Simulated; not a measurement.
Computed with DFT PBE, scalar-relativistic, plane waves, PAW. Settings: cutoff 420 eV, Γ-centred meshes spaced at most about 0.3 Å⁻¹, and about 0.25 Å⁻¹ or finer for metals (2π included), Gaussian smearing. No spin polarisation.

These are static total energies at zero pressure.

**Question.** Order these relaxed structures of OsSe2 by energy, lowest first, with the energy over the lowest of them.
A.

```
Os Se
1.0
     2.85291    0.00000    0.00000
    -1.42646    2.47069    0.00000
     0.00000    0.00000    9.20711
Os Se
1 2
Direct
  0.00000 0.00000 0.50000
  0.00000 0.00000 0.23874
  0.00000 0.00000 0.76126
```

B.

```
Os Se
1.0
     3.03376    0.00000    0.00000
     0.00000    3.03376    0.00000
     0.00000    0.00000    7.43583
Os Se
1 2
Direct
  0.00000 0.00000 0.00000
  0.50000 0.50000 0.21075
  0.50000 0.50000 0.78925
```

C.

```
Os Se
1.0
     6.01004    0.00000    0.00000
     0.00000    6.01004    0.00000
     0.00000    0.00000    6.01004
Os Se
4 8
Direct
  0.00000 0.50000 0.50000
  0.50000 0.50000 0.00000
  0.50000 0.00000 0.50000
  0.00000 0.00000 0.00000
  0.37750 0.12250 0.87750
  0.12250 0.87750 0.37750
  0.87750 0.37750 0.12250
  0.62250 0.62250 0.62250
  0.37750 0.37750 0.37750
  0.12250 0.62250 0.87750
  0.87750 0.12250 0.62250
  0.62250 0.87750 0.12250
```

**Answer.** C (0 meV/atom), B (521 meV/atom), A (631 meV/atom). Forms: C pyrite type, Pa-3; B P4/mmm; A P6/mmm. Counting Se atoms around Os (those within 1.25 times the shortest such distance or 1.15 times the sum of covalent radii, 1.27 where that leaves under three): C has Os 6; B has Os 8; A has Os 2. C holds Se–Se pairs (shortest 2.55 Å) (bonds between like non-metal atoms; other contacts aren't counted). Origin: A and B, invented; C, reached from a Materials Project cell.

Weakly bound directions are ill-defined at this level, which has no dispersion term (P4/mmm, P6/mmm), and this can change margins and order among such cells. These runs have no spin–orbit coupling, which can matter for Os. Cells relaxed within their symmetry can be saddle points. Some structure types and database cells were kept out of the candidates from the start, so a known form may be missing.
